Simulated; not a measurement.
Li3Sb (started from an entry of an open crystallographic database), relaxed with r2SCAN in a plane-wave code: it is cubic, Fm-3m (No. 225); conventional cell a = 6.543 Å, 17.51 Å³ an atom. Around Li lie 4 Li at 2.83 Å and 4 Sb at 2.83 Å; around Li lie 8 Li at 2.83 Å and 6 Sb at 3.27 Å; around Sb lie 14 Li at 2.83–3.27 Å. The primitive cell holds 4 atoms in 70.03 Å³. The values are computed, non-magnetic, and not measurements.

Computed values: HSE06+SOC (4×4×4) gives a least gap of 0.98 eV and a least direct gap of 2.84 eV. r2SCAN's ε∞ is 8.70.

Question: What is the density?

Answer: The cell holds 3 Li, 1 Sb: M = 3×6.940 + 1×121.760 = 142.58 u in V = 70.03 Å³. ρ = 1.66054 × M/V = 1.66054 × 142.58/70.03 = 3.381 g/cm³, for the static r2SCAN lattice.

Question: At what wavelength does absorption set in by HSE06+SOC, excitons left aside?

Answer: λ = 1239.84 eV nm/E: 1265 nm for the least gap, where it needs phonons and is weak, and 437 nm for direct transitions. The direct edge lies in the visible range.

Question: What refractive index and reflectivity at normal incidence follow, below the gap and above the phonons?

Answer: n = √8.70 = 2.950; R = ((n − 1)/(n + 1))² = (1.950/3.950)² = 24.4 % a face.

Only the levels marked +SOC include spin-orbit coupling.

The meshes of the hybrids are coarse, so their gaps aren't converged to the digits shown.

Time and hardware: 6 timed runs behind this (inputs of 4 atoms) needed 1.4 s to 2.1 min of wall time each (median 3.4 s), on 2 threads of Arm Neoverse V2. Of these: r2SCAN relaxation, 4.6 s. Launch command: `dft run input.yaml --threads 2 --pin off --max-ram 2211MiB --backend cpu --events-out ev --progress --plain --runs-dir out`. The hosts were shared with other jobs. The program was a development build.
